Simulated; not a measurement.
What does the program print for the nuclei with this input?

The cell is a Materials Project structure (computed, not necessarily an observed phase), taken as it stands.

```yaml
crystal:
  lattice:
    - [8.60846534, 0.0, 0.0]
    - [0.0, 3.96018971, 0.0]
    - [0.0, 0.0, 14.69781739]
  atoms:
    - { symbol: Ba, position: [0.07653227, 0.75, 0.17388059] }
    - { symbol: Ba, position: [0.42346773, 0.25, 0.67388059] }
    - { symbol: Ba, position: [0.92346773, 0.25, 0.82611941] }
    - { symbol: Ba, position: [0.57653227, 0.75, 0.32611941] }
    - { symbol: Sn, position: [0.16721826, 0.25, 0.44358828] }
    - { symbol: Sn, position: [0.83278174, 0.75, 0.55641172] }
    - { symbol: Sn, position: [0.66721826, 0.25, 0.05641172] }
    - { symbol: Sn, position: [0.33278174, 0.75, 0.94358828] }
    - { symbol: S, position: [0.16328565, 0.25, 0.00234926] }
    - { symbol: S, position: [0.33671435, 0.75, 0.50234926] }
    - { symbol: S, position: [0.52750484, 0.25, 0.90019758] }
    - { symbol: S, position: [0.97249516, 0.75, 0.40019758] }
    - { symbol: S, position: [0.02750484, 0.25, 0.59980242] }
    - { symbol: S, position: [0.78743218, 0.25, 0.20785123] }
    - { symbol: S, position: [0.71256782, 0.75, 0.70785123] }
    - { symbol: S, position: [0.28743218, 0.25, 0.29214877] }
    - { symbol: S, position: [0.21256782, 0.75, 0.79214877] }
    - { symbol: S, position: [0.83671435, 0.75, 0.99765074] }
    - { symbol: S, position: [0.66328565, 0.25, 0.49765074] }
    - { symbol: S, position: [0.47249516, 0.75, 0.09980242] }
kpoints:
  mp_grid: { grid: [4, 7, 2] }
scf:
  occupations: { method: fermi_dirac, width: 0.02 }
hamiltonian:
  xc: pbe
  pseudopotentials: { kind: paw }
output:
  forces: true
  stress: true
  populations: true
  efg:
    quadrupole_moments_barn: { Ba: 0.236, Sn: -0.132, S: -0.0694 }
    contact_densities: true
```

The quadrupole moment typed for Sn is that of the 23.9 keV Mössbauer state of ¹¹⁹Sn; the ground state has I = 1/2 and no quadrupole moment.

```sh
dft run input.yaml --threads 1 --pin off --max-ram 2560MiB --backend cpu --events-out ev --progress --plain --runs-dir out
```

Of the output, the block on the nuclei alone is shown; the set-up, the SCF iterations, energies, forces and stress are cut. One atom of each set with nearly equal values is shown.

```
--- PAW observables at the nuclei: V_zz in 10²¹ V/m², potentials from the cell's mean, atoms counted from 1 ---
  atom   1  Ba V_zz =    -7.593966   η = 0.2045   by run symmetry: allowed   C_q = -43.3346 MHz
            electrostatic potential = -9622.651297 V   contact ρ = 2065460.988933 e/Å³
  atom   5  Sn V_zz =    -8.820283   η = 0.4969   by run symmetry: allowed   C_q = +28.1521 MHz
            electrostatic potential = -8170.341039 V   contact ρ = 1236315.556369 e/Å³
  atom   9  S  V_zz =   -10.838080   η = 0.8136   by run symmetry: allowed   C_q = +18.1872 MHz
            electrostatic potential = -1635.353286 V   contact ρ = 19768.735689 e/Å³
  atom  11  S  V_zz =    -5.808615   η = 0.1113   by run symmetry: allowed   C_q = +9.7473 MHz
            electrostatic potential = -1634.953380 V   contact ρ = 19770.017555 e/Å³
  atom  14  S  V_zz =   +13.173414   η = 0.3334   by run symmetry: allowed   C_q = -22.1061 MHz
            electrostatic potential = -1635.728123 V   contact ρ = 19767.357383 e/Å³
```

Hardware: 1 thread of Arm Neoverse V1 (aarch64; 8 cores open to the job, memory cap 2.5 GiB, no GPU), a shared host with a load of 0.3 a core. Wall time 2.2 min, CPU time 2.2 min, peak memory 1.2 GiB.

The largest force is 0.3 eV/Å, so the atoms aren't at the calculated equilibrium and relaxing them would move these values. Without spin–orbit coupling (the program notes it for Ba and Sn) the gradients can shift by some per cent, and by up to a factor of two, as the program warns.
